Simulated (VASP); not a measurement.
# YN: two structures compared in the RPA: rocksalt and zincblende

YN, Fm-3m (no. 225), 2 atoms in the cell. PBE, RPA total energies; PAW potentials Y_sv_GW, N_GW (PBE set).

## Input

INCAR.step1:
```
  ISMEAR = 0
  SIGMA = 0.05
  EDIFF = 1E-7
  PREC = Accurate
  LASPH = T
  LREAL = F
  LCHARG = F
  ENCUT = 675
  GGA = PE
  IBRION = 2
  NSW = 40
  ISIF = 3
  EDIFFG = -0.003
  LWAVE = F
```

INCAR.step3:
```
  ISMEAR = 0
  SIGMA = 0.05
  EDIFF = 1E-8
  PREC = Accurate
  LASPH = T
  LREAL = F
  LCHARG = F
  ENCUT = 500
  GGA = PE
  LWAVE = T
  ALGO = Normal
  KPAR = 8
```

INCAR.step4, as INCAR.step3 but for:
```
- LWAVE = T
- ALGO = Normal
+ ALGO = Eigenval
+ NELM = 1
+ LWAVE = F
+ PRECFOCK = Fast
+ LHFCALC = T
+ AEXX = 1.0
+ ALDAC = 0.0
+ AGGAC = 0.0
+ HFRCUT = -1
```

INCAR.step5:
```
  ISMEAR = 0
  SIGMA = 0.05
  EDIFF = 1E-8
  PREC = Accurate
  LASPH = T
  LREAL = F
  LCHARG = F
  ENCUT = 500
  GGA = PE
  ALGO = ACFDT
  NOMEGA = 12
  LWAVE = F
  PRECFOCK = Fast
  ESF_SPLINES = T
```

KPOINTS.step1:
```
k-points
0
Gamma
  12 12 12
```

KPOINTS.step2:
```
k-points
0
Gamma
  11 11 11
```

KPOINTS.step3:
```
k-points
0
Gamma
  7 7 7
```

KPOINTS.step5:
```
k-points
0
Gamma
  5 5 5
```

KPOINTS.step8:
```
k-points
0
Gamma
  4 4 4
```

POSCAR.step1:
```
YN
1.0
    0.0000000000      2.4385000000      2.4385000000
    2.4385000000      0.0000000000      2.4385000000
    2.4385000000      2.4385000000      0.0000000000
Y N
1 1
Direct
    0.0000000000      0.0000000000      0.0000000000
    0.5000000000      0.5000000000      0.5000000000
```

POSCAR.step2:
```
YN
1.0
    0.0000000000      2.5947572204      2.5947572204
    2.5947572204      0.0000000000      2.5947572204
    2.5947572204      2.5947572204      0.0000000000
Y N
1 1
Direct
    0.0000000000      0.0000000000      0.0000000000
    0.2500000000      0.2500000000      0.2500000000
```

Commands (each step's output is kept before the next begins):
```
cat potpaw_PBE.64/Y_sv_GW/POTCAR potpaw_PBE.64/N_GW/POTCAR > POTCAR
cp INCAR.step1 INCAR
cp KPOINTS.step1 KPOINTS
cp POSCAR.step1 POSCAR
mpirun -np 8 vasp_std > vasp.out
cp CONTCAR CONTCAR.first
rm WAVECAR CHG
cp KPOINTS.step2 KPOINTS
cp POSCAR.step2 POSCAR
mpirun -np 8 vasp_std > vasp.out
cp CONTCAR CONTCAR.second
rm WAVECAR CHG
cp CONTCAR.first POSCAR
cp INCAR.step3 INCAR
cp KPOINTS.step3 KPOINTS
mpirun -np 8 vasp_std > vasp.out
cp CONTCAR.first POSCAR
cp INCAR.step4 INCAR
mpirun -np 8 vasp_std > vasp.out
rm WAVECAR CHG
cp CONTCAR.first POSCAR
cp INCAR.step5 INCAR
cp KPOINTS.step5 KPOINTS
mpirun -np 8 vasp_std > vasp.out
rm WAVECAR CHG
cp CONTCAR.second POSCAR
cp INCAR.step3 INCAR
cp KPOINTS.step3 KPOINTS
mpirun -np 8 vasp_std > vasp.out
cp CONTCAR.second POSCAR
cp INCAR.step4 INCAR
mpirun -np 8 vasp_std > vasp.out
rm WAVECAR CHG
cp CONTCAR.second POSCAR
cp INCAR.step5 INCAR
cp KPOINTS.step8 KPOINTS
mpirun -np 8 vasp_std > vasp.out
```

## Result

- RPA energy difference (meV/atom): 326.5

Energy of zincblende less rocksalt, each relaxed in PBE:

| Method | meV/atom |
|---|---|
| PBE | 247.1 |
| Exact exchange, no correlation | 226.1 |
| RPA | 326.5 |

VASP 6.6.1 took 1167 s on 8 cores (Intel Xeon Platinum 8488C (Sapphire Rapids)), a shared host.
